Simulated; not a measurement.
Runs of the program on MnS. Symmetry: F-43m, No. 216, cubic system. Conventional cell: a = 4.947 Å, b = 4.947 Å, c = 4.947 Å, α = 90.00°, β = 90.00°, γ = 90.00°. Mn (site symmetry -43m) has 4 S at 2.14 Å as nearest neighbours. Around S (site symmetry -43m) lie 4 Mn at 2.14 Å. The cell is a database's computed one.

```tsv
task	level	potentials or basis	spin	U	cell	cutoff (eV)	smearing	hubbard projectors	double counting	points for each segment of the path	driver	gap on the mesh (eV)	pressure (GPa)	moment (μB)	relaxed volume (Å³/atom)
relaxation of cell and atoms	r2SCAN	built-in PAW	collinear, ferromagnetic start	-	relaxed	500	fermi-dirac 0.05 eV	-	-	-	-	0.76	0.0	5.00	22.51
single point	PBEsol+D3(BJ)	built-in PAW	collinear, random start	-	as given	420	methfessel-paxton 0.1 eV	-	-	-	-	none	-7.5	0.26	-
single point	PBEsol+D4+U	built-in PAW	collinear, ferromagnetic start	Mn d U = 4.5 eV	as given	420	fermi-dirac 0.1 eV	ortho-atomic (the default)	fll (the default)	-	-	none	49.7	4.60	-
band structure	r2SCAN	built-in PAW	collinear, ferromagnetic start	-	as given	500	fermi-dirac 0.05 eV	-	-	14	-	none	33.4	3.69	-
relaxation of cell and atoms	r2SCAN+D3(BJ)+ATM	built-in PAW	collinear, ferromagnetic start	-	relaxed	500	fermi-dirac 0.05 eV	-	-	-	-	0.68	0.0	5.00	22.23
band structure	r2SCAN+U	built-in PAW	collinear, ferromagnetic start	Mn d U = 3 eV	as given	500	fermi-dirac 0.05 eV	ortho-atomic (the default)	fll (the default)	14	-	none	57.8	4.67	-
ladder of functionals	LDA+U	SPMS NC	collinear, ferromagnetic start	Mn d U = 6.2 eV	as given	1007	methfessel-paxton 0.1 eV	ortho-atomic (the default)	fll (the default)	-	chain	none	57.0	4.83	-
band structure	SVWN5	PseudoDojo standard (LDA files)	collinear, ferromagnetic start	-	as given	1306	gaussian 0.02 eV	-	-	14	-	none	-7.2	(b)	-
relaxation of cell and atoms	r2SCAN+D4	built-in PAW	collinear, ferromagnetic start	-	relaxed	500	fermi-dirac 0.05 eV	-	-	-	-	0.69	0.0	5.00	22.25
band structure	PBEsol	built-in PAW	collinear, ferromagnetic start	-	as given	420	fermi-dirac 0.05 eV	-	-	14	-	none	(a)	0.24	-
relaxation of cell and atoms	PBEsol+D4	built-in PAW	collinear, ferromagnetic start	-	relaxed	420	fermi-dirac 0.05 eV	-	-	-	-	none	0.0	0.18	14.55
```

Alike in all rows: k mesh 9 × 9 × 9.

Estimate the missing entries.

(a) -3.0; (b) 0.29.

Caveats: the PAW data sets come from PBE, with cores solved anew for the run's functional, which leaves a small shift of forces and pressure (some runs); the magnetic or orbital state may not be the lowest (some runs); a cell with one magnetic atom can't hold antiferromagnetic order, which such compounds often take (some runs); semilocal functionals often make such compounds metallic where correlation or magnetic order opens a gap, which also shifts bond lengths (some runs); the plane-wave basis is chosen anew once the cell has moved, so the energies of steps on either side of that aren't comparable (some runs); the pressure on the cell as given is tens of GPa (some runs); the volume moved by over 15 % (some runs).

A k mesh can miss the band edges.

A gap of «none» marks a metal or a gap under the smearing width.

Not every run made on this cell is shown here.

Time and hardware: 11 timed runs behind this (inputs of 2 atoms) took 3.6 to 73 s of wall time each (median 18 s), on 1 to 2 threads of various AMD EPYC, Arm Neoverse and Intel Xeon processors. Of these: PBEsol+D3(BJ) single point, 3.6 s on 2 threads; r2SCAN+U band structure, 6.3 s on 2 threads; SVWN5 band structure, 14 s on one thread; PBEsol band structure, 26 s on 2 threads; PBEsol+D4 cell relaxation, 47 s on 2 threads; r2SCAN+D4 cell relaxation, 73 s on 2 threads. Launch command of the longest: `dft run input.yaml --threads 2 --pin off --max-ram 5632MiB --backend cpu --events-out ev --progress --plain --runs-dir out`. This isn't a like-for-like benchmark. The hosts were shared, and the program was a development build.
